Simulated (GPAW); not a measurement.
Runs of GPAW 26.7.0 on AlN. Symmetry: F-43m, No. 216, cubic system. The conventional cell has a = 4.368 Å, b = 4.368 Å, c = 4.368 Å, α = 90.00°, β = 90.00°, γ = 90.00°. Around Al (site symmetry -43m) lie 4 N at 1.89 Å. N (site symmetry -43m) has 4 Al at 1.89 Å as nearest neighbours. Measurements of this composition are mostly on another form, of space group No. 186.

| task | level | potentials or basis | cell | k mesh | cutoff (eV) | maxiter | band path | band points | optimizer | fmax | other keys | mesh quality | gap on the mesh (eV) | pressure (GPa) | V0 of scaled cells (Å³/atom) | B0 (GPa) |
| --- | --- | --- | --- | --- | --- | --- | --- | --- | --- | --- | --- | --- | --- | --- | --- | --- |
| band structure | r4SCAN | GPAW PAW data sets (gpaw-data 1.2.1), pw | as given | 10 × 10 × 10 | 800 | 150 | GXWKGLUWLK,UX | 60 | - | - | - | not flagged | 3.96 | 1.0 | - | - |
| relaxation of cell and atoms | PBEsol | PAW data sets generated in the run's folder for this functional, pw | relaxed to 20 GPa | 10 × 10 × 10 | 800 | 150 | - | - | BFGS | 0.02 eV/Å | - | not flagged | (b) | 20.0 | - | - |
| band structure | PBEint | PAW data sets generated in the run's folder for this functional, pw | as given | 10 × 10 × 10 | 800 | 150 | GXWKGLUWLK,UX | 80 | - | - | - | not flagged | 3.16 | 4.2 | - | - |
| relaxation of cell and atoms | PBEsol | PAW data sets generated in the run's folder for this functional, pw | relaxed to 30 GPa | 10 × 10 × 10 | 800 | 150 | - | - | BFGS | 0.02 eV/Å | - | not flagged | 3.22 | 29.9 | - | - |
| equation of state | OLYP+D3(BJ) | PAW data sets generated in the run's folder for this functional, pw | as given | 10 × 10 × 10 | 800 | 150 | - | - | - | - | - | not flagged | - | - | (a) | 216 |
| single point | PBE | GPAW PAW data sets (gpaw-data 1.2.1), pw | as given | 5 × 5 × 5 | 800 | 60 | - | - | - | - | several, not listed | coarse | 3.88 | 5.8 | - | - |
| single point | TB-mBJ | GPAW PAW data sets for LDA (gpaw-data 1.2.1), pw | as given | 10 × 10 × 10 | 800 | 150 | - | - | - | - | - | not flagged | 4.97 | - | - | - |
| relaxation of cell and atoms | PBEsol | PAW data sets generated in the run's folder for this functional, pw | relaxed to 5 GPa | 10 × 10 × 10 | 800 | 150 | - | - | BFGS | 0.02 eV/Å | - | not flagged | 3.19 | 5.0 | - | - |
| relaxation of cell and atoms | PBEsol | PAW data sets generated in the run's folder for this functional, pw | relaxed to 2 GPa | 10 × 10 × 10 | 800 | 150 | - | - | BFGS | 0.02 eV/Å | - | not flagged | 3.18 | 2.2 | - | - |
| equation of state | BP86 | PAW data sets generated in the run's folder for this functional, pw | as given | 10 × 10 × 10 | 800 | 150 | - | - | - | - | - | not flagged | - | - | 10.76 | (c) |
| single point | YS-PBE0 | GPAW PAW data sets (gpaw-data 1.2.1), pw | as given | 5 × 5 × 5 | 600 | 60 | - | - | - | - | - | coarse | 5.47 | - | - | - |
| single point | PBEsol0 | GPAW PAW data sets (gpaw-data 1.2.1), pw | as given | 5 × 5 × 5 | 600 | 60 | - | - | - | - | - | coarse | 5.80 | - | - | - |

Alike in all rows: no spin polarisation; smearing fermi-dirac 0.05 eV.

Problem. Fill in the values left out.

Solution. (a) 10.07; (b) 3.21; (c) 192.

Caveats: some runs use coarse meshes; the PAW data sets were made with another functional, which shifts forces and pressure a little (some runs); the real-space grid changes only in steps as the cell moves (some runs); an odd mesh through Γ misses points on the zone boundary, where band edges often lie (some runs); a model potential gives levels but no total energy (some runs); the relaxation stopped at its first step, so nothing moved (some runs).

Run times: 12 timed runs behind this (inputs of 2 atoms) took 4.5 s to 21 min of wall time each (median 31 s), on one thread of various AMD EPYC, Arm Neoverse and Intel Xeon processors. Among them: PBE single point, 4.5 s; r4SCAN band structure, 26 s; PBEsol cell relaxation (4 runs), 13 to 31 s each; OLYP+D3(BJ) equation of state, 67 s; BP86 equation of state, 74 s; PBEsol0 single point, 21 min. Each time covers all that its run computed. The hosts were shared with other jobs, which can slow a run.
